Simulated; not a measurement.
Elastic constants of AlP at 11 GPa (stress–strain coefficients): input and output

Computed with DFT PBEsol, scalar-relativistic, plane waves, PAW.

Launched with:
```bash
dft run input.yaml --threads 1 --pin off --max-ram 3072MiB --backend cpu --events-out ev --progress --plain --runs-dir out
```

Input (bare energies are in eV):
```yaml
crystal:
  lattice:
    - [3.7290655849, 0.0, 0.0]
    - [-1.8645327925, 3.2294655289, 0.0]
    - [0.0, 0.0, 6.1336259427]
  atoms:
    - { symbol: Al, position: [0.3333333333, 0.6666666667, 0.0004075893] }
    - { symbol: Al, position: [0.6666666667, 0.3333333333, 0.5004075893] }
    - { symbol: P, position: [0.3333333333, 0.6666666667, 0.3745924107] }
    - { symbol: P, position: [0.6666666667, 0.3333333333, 0.8745924107] }
basis:
  ecutwfc: 420
kpoints:
  mp_grid: { grid: [12, 12, 6] }
hamiltonian:
  xc: pbesol
scf:
  occupations: { method: fixed }
output:
  forces: true
  stress: true
  eigenvalues: true
  polarization: {}
elastic:
  mode: relaxed_ion
  stencil: two_point
```

From the output:
```
--- Elastic constants: 3 strain directions × 2 members + reference (group order 12) ---
  dense FFT box of the reference and of every strained cell: 25×25×45
  strains applied: 11, 33, 23; error gains: componentwise 1.00 (the most a stress slope's error grows in a printed constant), spectral 1.41 (1 for all six strains in a standard setting)
  reference relaxed by the batch: 3 steps; max|allowed force component| 3.69e-4 eV/Å at the deck's positions, 4.31e-9 at the last accepted step, 2.57e-8 by the solve of record
  largest displacement 1.5e-5 Å; the constants are those of the deck's cell at these positions:
  atoms:
    - { symbol: Al, position: [0.33333333333333337, 0.6666666666666665, 0.000410004558571147] }
    - { symbol: Al, position: [0.6666666666666666, 0.33333333333333326, 0.5004100045585711] }
    - { symbol: P, position: [0.33333333333333337, 0.6666666666666665, 0.37458999544142885] }
    - { symbol: P, position: [0.6666666666666666, 0.33333333333333326, 0.874589995441429] }
  C = ∂σ_k/∂η_j (tension-positive GPa; Voigt order 11 22 33 23 13 12):
       187.531    108.097     88.957      0.000     -0.000     -0.000
       108.097    187.531     88.957     -0.000      0.000      0.000
        88.967     88.967    215.643      0.000      0.000     -0.000
        -0.000     -0.000      0.000     30.332      0.000      0.000
        -0.000      0.000      0.000      0.000     30.332     -0.000
         0.000      0.000      0.000      0.000      0.000     39.717
  reference stress σ⁰ (GPa):    -10.981    -10.981    -10.982     -0.000     -0.000      0.000
  C* (energy form; C + prestress term) asymmetry max|C*_kj − C*_jk| = 8.165e-3 GPa — a small one proves nothing (zero by symmetry where the batch's group is 432, −43m or m−3m); a large one is finite-difference/SCF noise where every solve ...
  moduli (Voigt/Reuss/Hill, GPa): K = 129.19/129.15/129.17   G = 40.39/37.74/39.07   E = 106.47   ν = 0.363
  mechanically stable: yes (min eigenvalue of sym C = 30.33 GPa)
  e, the proper piezoelectric tensor (elastic.mode: relaxed_ion; C/m²; rows x y z; Voigt order 11 22 33 23 13 12):
       0.00000   -0.00000    0.00000   -0.00000   -0.19819   -0.00000
      -0.00000    0.00000   -0.00000   -0.19819    0.00000   -0.00000
      -0.24847   -0.24847    0.46869    0.00000    0.00000    0.00000
  ±, each entry's uncertainty from the finite density of the strings (C/m²), an estimate: the size of the correction for it that the entry includes:
       0.00000    0.00000    0.00000    0.00000    0.00178    0.00000
       0.00000    0.00000    0.00000    0.00178    0.00000    0.00000
       0.00208    0.00208    0.00203    0.00000    0.00000    0.00000
  the group's symmetry takes up to 5.6e-8 C/m² out of the measured responses: error of the strings' finite density and of the mesh across them, as far as it breaks the symmetry (raise kpoints.mp_grid and any string_points); the largest step ...
  strain η (Voigt 11):  stress-route row diagonal C_11 = 187.53 GPa, energy-path curvature d²(F+E_count+ΔE)/dδ²/Ω₀ = 187.50 GPa
         δ    σ_11 (GPa) F (eV) n_scf n_hpsi n_pw
    -2.000e-3     -11.3567       -2531.1977217      10   44796   1472   relax 5 steps, max|allowed force component| 3.37e-5 eV/Å
     2.000e-3     -10.6066       -2531.2179657      10   44502   1472   relax 5 steps, max|allowed force component| 1.21e-5 eV/Å
  strain η (Voigt 33):  stress-route row diagonal C_33 = 215.64 GPa, energy-path curvature d²(F+E_count+ΔE)/dδ²/Ω₀ = 215.65 GPa
         δ    σ_33 (GPa) F (eV) n_scf n_hpsi n_pw
    -2.000e-3     -11.4140       -2531.1976952      10   19602   1472   relax 5 steps, max|allowed force component| 5.83e-8 eV/Å
     2.000e-3     -10.5514       -2531.2179430      10   19550   1472   relax 4 steps, max|allowed force component| 1.82e-7 eV/Å
  strain η (Voigt 23):  stress-route row diagonal C_44 = 30.33 GPa, energy-path curvature d²(F+E_count+ΔE)/dδ²/Ω₀ = 35.81 GPa
         δ    σ_23 (GPa) F (eV) n_scf n_hpsi n_pw
    -2.000e-3      -0.0607       -2531.2079851      10   63100   1472   relax 3 steps, max|allowed force component| 1.56e-5 eV/Å
     2.000e-3       0.0607       -2531.2079851      10   63031   1472   relax 3 steps, max|allowed force component| 1.56e-5 eV/Å
--- Formal polarisation (Berry phase): one branch of a lattice of values; only differences between neighbouring runs are physical ---
  axis mesh electronic ionic p = total spread (rad) least overlap resolved gap  δp at fixed H ≤   (phases in cycles; p mod 1; gap in eV; gap and δp judge the states as solved, not the mesh's step, its ...
  b1    12×12×6         0.00000000     8.00000000     8.00000000      0.000000         0.9345        2.6445           5.7e-6
  b2    12×12×6         0.00000000     8.00000000     8.00000000      0.000000         0.9345        2.6445           5.7e-6
  b3    12×12×6        -0.00525496     7.74835998     7.74310502      0.097045         0.9298        2.6445           2.8e-6
  quantum along a1:   0.05048380 e/Å² =    80.883969 µC/cm²
  quantum along a2:   0.05048380 e/Å² =    80.883969 µC/cm²
  quantum along a3:   0.08303656 e/Å² =   133.039229 µC/cm²
  P = (  0.20193521,   0.34976204,   0.64296077) e/Å² = (  323.535875,   560.380574,  1030.136721) µC/cm²  (mod the quanta)
```

Time: 6.1 min on 1 thread of AMD EPYC 7R43 64-Core Processor (Zen 3) (shared host), peak memory 0.76 GiB.

Other phases may be more stable at this pressure.

This wurtzite form isn't the usual stable structure of the compound at low pressure.